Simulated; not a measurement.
**NMR crystallography of ZrO2: given against relaxed positions**

Start: a computed structure from the Materials Project (it need not be an observed phase), taken as it stands.

Space group Pbca (No. 61); a = 5.5540, b = 9.9822, c = 5.7836 Å.

| site | Wyckoff | site symmetry | x | y | z |
| --- | --- | --- | --- | --- | --- |
| Zr | 8c | 1 | 0.1485 | 0.1298 | 0.9066 |
| O9 | 8c | 1 | 0.8289 | 0.0152 | 0.8460 |
| O11 | 8c | 1 | 0.4765 | 0.2318 | 0.8765 |

One atom of each set is listed.

Level of theory: DFT, PBE, plane waves and PAW (field gradients read without the response of the frozen cores, which leaves them typically 4 to 6 % off), scalar-relativistic, 420 eV cutoff, Γ-centred 5×3×4 k-points, Fermi–Dirac smearing 0.02 eV.

The largest force at the start is 0.061 eV/Å. Relaxing the ions at fixed cell moves them by 0.010 Å at most (atom 9, O) and 0.008 Å rms. End positions:

Zr (0.1474, 0.1298, 0.9064)
O9 (0.8284, 0.0144, 0.8451)
O11 (0.4751, 0.2320, 0.8766)

```tsv
site	moved (Å)	first shell before	first shell after	V_zz before (10²¹ V/m²)	η before
Zr	0.006	6 O at 2.04–2.15 Å	6 O at 2.04–2.15 Å	5.94	0.71
O9	0.010	3 Zr at 2.04–2.14 Å	3 Zr at 2.04–2.14 Å	0.85	0.84
O11	0.008	3 Zr at 2.09–2.15 Å	3 Zr at 2.09–2.15 Å	-1.44	0.65
```

(1) How do the gradients change?

Results:

(1) 

| site | V_zz after | η after | change of V_zz |
| --- | --- | --- | --- |
| Zr | 5.79 | 0.69 | -0.15 |
| O9 | 0.89 | 0.84 | +0.04 |
| O11 | -1.46 | 0.65 | -0.02 |

The largest change of V_zz is on Zr, from 5.94 to 5.79. In per cent, |V_zz| changes by -2 on Zr, +1 to +5 on O (all sites that start above 0.5).

Without spin–orbit coupling (the program notes it for Zr) the gradients can shift by some per cent, and by up to a factor of two, as the program warns.

Of two timed runs behind this (inputs of 24 atoms), the shorter needed 56 s of wall time and the longer 89 s, on one thread of Intel Xeon Platinum 8259CL (Skylake/Cascade Lake). Launch command: `dft run input.yaml --threads 1 --pin off --max-ram 3072MiB --backend cpu --events-out ev --progress --plain --runs-dir out`. The hosts were shared with other jobs. The program was a development build.
